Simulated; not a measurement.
BaAgAs: levels along high-symmetry lines

```
Ba Ag As
1.0
     4.61300    0.00000    0.00000
    -2.30650    3.99498    0.00000
     0.00000    0.00000    8.89600
Ba Ag As
2 2 2
Direct
  0.00000 0.00000 0.00000
  0.00000 0.00000 0.50000
  0.33333 0.66667 0.75000
  0.66667 0.33333 0.25000
  0.33333 0.66667 0.25000
  0.66667 0.33333 0.75000
```

Atom numbers follow the list: Ba1, Ba2, Ag3, Ag4, As5, As6.

The cell is COD entry 7209304, as deposited and not checked against the literature; nothing was relaxed.

No spin–orbit coupling, which matters for the heavy atoms here.

Computed with an electronic-structure code, DFT, PBE, all-electron LAPW, scalar-relativistic.

The runs use a Γ-centred 8×8×4 k mesh, Fermi–Dirac smearing of 0.03 eV, basis error target 0.5 meV/atom, no spin polarisation.

Points in fractions of the reciprocal vectors of this cell: Γ (0, 0, 0), M (0.5, 0, 0), K (0.333, 0.333, 0), A (0, 0, 0.5), L (0.5, 0, 0.5), H (0.333, 0.333, 0.5). The path joins them by straight lines in the order Γ–M–K–Γ–A–L–H–A–L; legs that retrace an earlier one aren't tabulated. Energies are in eV from the Fermi level.

(1) Metal or insulator at this level of theory?

(2) Tabulate bands 77 to 83, counted from the lowest band of the run, along the path.

## Answers

(1) No gap opens: metallic or semimetallic.

(2) 
```csv
k (1/Å),point,band 77,band 78,band 79,band 80,band 81,band 82,band 83
0.00,Γ,-0.75,-0.75,-0.04,-0.01,-0.01,0.71,0.87
0.20,,-1.31,-1.19,-0.84,-0.54,0.76,0.94,1.50
0.39,,-2.31,-1.39,-1.38,-1.04,0.69,1.33,1.40
0.59,,-2.04,-1.83,-1.37,-1.31,0.40,0.69,2.06
0.79,M,-2.29,-1.74,-1.44,-1.08,0.27,0.32,2.59
0.90,,-2.23,-1.77,-1.71,-1.11,0.40,0.58,2.59
1.01,,-2.41,-2.12,-1.61,-1.18,0.63,1.17,2.23
1.13,,-3.02,-2.07,-1.48,-1.28,0.97,1.72,1.77
1.24,K,-3.35,-2.06,-1.36,-1.36,1.32,1.32,2.19
1.47,,-2.59,-1.96,-1.50,-1.46,0.95,1.75,1.94
1.69,,-2.21,-1.57,-1.49,-1.42,1.21,1.24,1.88
1.92,,-1.57,-1.22,-0.90,-0.67,0.96,1.02,1.45
2.15,Γ,-0.75,-0.75,-0.04,-0.01,-0.01,0.71,0.87
2.24,,-0.73,-0.73,-0.06,-0.06,0.10,0.70,0.95
2.33,,-0.67,-0.67,-0.16,-0.16,0.33,0.69,1.20
2.41,,-0.57,-0.57,-0.30,-0.30,0.49,0.66,1.61
2.50,A,-0.44,-0.44,-0.44,-0.44,0.60,0.60,2.09
2.70,,-1.23,-1.23,-0.69,-0.69,1.20,1.20,1.81
2.89,,-1.66,-1.66,-1.22,-1.22,0.99,0.99,1.83
3.09,,-1.70,-1.70,-1.44,-1.44,0.62,0.62,1.92
3.29,L,-1.89,-1.89,-1.34,-1.34,0.55,0.55,1.93
3.40,,-2.03,-2.03,-1.33,-1.33,0.60,0.60,2.09
3.51,,-2.33,-2.33,-1.32,-1.32,0.73,0.73,2.48
3.63,,-2.61,-2.61,-1.31,-1.31,0.85,0.85,2.84
3.74,H,-2.72,-2.72,-1.31,-1.31,0.90,0.90,3.00
3.97,,-2.40,-2.40,-1.31,-1.31,0.82,0.82,2.50
4.20,,-1.95,-1.95,-1.23,-1.23,1.03,1.03,1.97
4.42,,-1.39,-1.39,-0.75,-0.75,1.33,1.33,1.75
4.65,A,-0.44,-0.44,-0.44,-0.44,0.60,0.60,2.09
```

Cost: the run behind this (6 atoms in its input) took 3.2 min of wall time on 2 threads (processor not recorded). The program was a development build.
